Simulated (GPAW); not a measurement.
GaP:

```xyz
4
Lattice="3.8417 0.0000 0.0000 -1.9209 3.3270 0.0000 0.0000 0.0000 6.3329" Properties=species:S:1:pos:R:3 pbc="T T T"
Ga    0.0000    2.2180    0.0003
Ga    1.9209    1.1090    3.1668
P     0.0000    2.2180    2.3682
P     1.9209    1.1090    5.5346
```

Measurements of this composition are mostly on another form, of space group No. 216.

Base run:

* Program: GPAW 26.7.0
* Functional: BEEF-vdW
* Potentials or basis: GPAW PAW data sets (gpaw-data 1.2.1)
* Cutoff: 600 eV
* Basis: pw
* k mesh: 6 × 6 × 3
* Occupations: fermi-dirac, width 0.05 eV
* Spin: spin-orbit coupling, no magnetisation

Its results: band gap on the k mesh 1.52 eV, direct; largest force 0.025 eV/Å.

Q: The run is repeated on the same cell with these changes: functional from BEEF-vdW to BP86; potentials or basis from GPAW PAW data sets (gpaw-data 1.2.1) to PAW data sets generated in the run's folder for this functional. What comes out?

A: Band gap on the k mesh 1.36 eV, direct; largest force 0.015 eV/Å.

Caveats: spin-orbit coupling was added after a scalar SCF, so levels and gaps hold it while energy, forces, pressure and moments don't; this program's spin-orbit splittings come out too wide for heavy elements; the PAW data sets were made with another functional, which shifts forces and pressure a little (some runs).

Wall time of the runs with 4 atoms in the input: BEEF-vdW band structure, 52 s; BP86 band structure, 52 s. They ran on one thread of Arm Neoverse V2. Each time covers all that its run computed. The hosts were shared, so the times are rough.
